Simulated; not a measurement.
Crystal: Eu2O3.

```
Eu O
1.0
     3.78830    0.00000    0.00000
    -1.89415    3.28076    0.00000
     0.00000    0.00000    5.82084
Eu O
2 3
Direct
  0.33333 0.66667 0.24244
  0.66667 0.33333 0.75756
  0.33333 0.66667 0.65110
  0.66667 0.33333 0.34890
  0.00000 0.00000 0.00000
```

Measurements of this composition are mostly on another form, of space group No. 206.

Base run:

```yaml
Program: an electronic-structure code
Functional: r2SCAN
Potentials_or_basis: built-in PAW
Cutoff: "500 eV (not typed: the program's choice for these potentials)"
k_mesh: 8 × 8 × 5
Occupations: fermi-dirac, width 0.05 eV
Spin: collinear spin, ferromagnetic start
Starting_moments: "[7.0, 7.0, 0.0, 0.0, 0.0] μB"
```

Its results: band gap on the k mesh 0.15 eV, indirect (least direct gap 0.17 eV); pressure -1.6 GPa; net moment 12.00 μB per cell; site moments Eu +5.96; O -0.11, -0.15 μB; largest force 0.152 eV/Å.

Question: The run is repeated on the same cell with these changes: functional from r2SCAN to LDA; cutoff from 500 eV (not typed: the program's choice for these potentials) to 420 eV (not typed: the program's choice for these potentials). What comes out?

Answer: Band gap on the k mesh none (metal or under the smearing width); pressure -9.2 GPa; net moment 12.00 μB per cell; site moments Eu +5.98; O -0.14, -0.20 μB; largest force 0.378 eV/Å.

r2SCAN gives the wider gap, since meta-GGAs in the generalised Kohn-Sham scheme recover part of the derivative discontinuity.

Caveats: spin-orbit coupling is left out, which moves the levels of the heavy elements; without U or exact exchange the f levels are misplaced, which can close gaps and shift moments and volumes; the PAW data sets come from PBE, with cores solved anew for the run's functional, which leaves a small shift of forces and pressure; the magnetic or orbital state may not be the lowest (some runs).

Wall times with 5 atoms in the input: LDA band structure, 76 s; r2SCAN band structure, 99 s. They ran on 2 threads of AMD EPYC (Zen 3). Launch command: `dft run input.yaml --threads 2 --pin off --max-ram 5632MiB --backend cpu --events-out ev --progress --plain --runs-dir out`. This isn't a like-for-like benchmark. The hosts were shared, and the program was a development build.
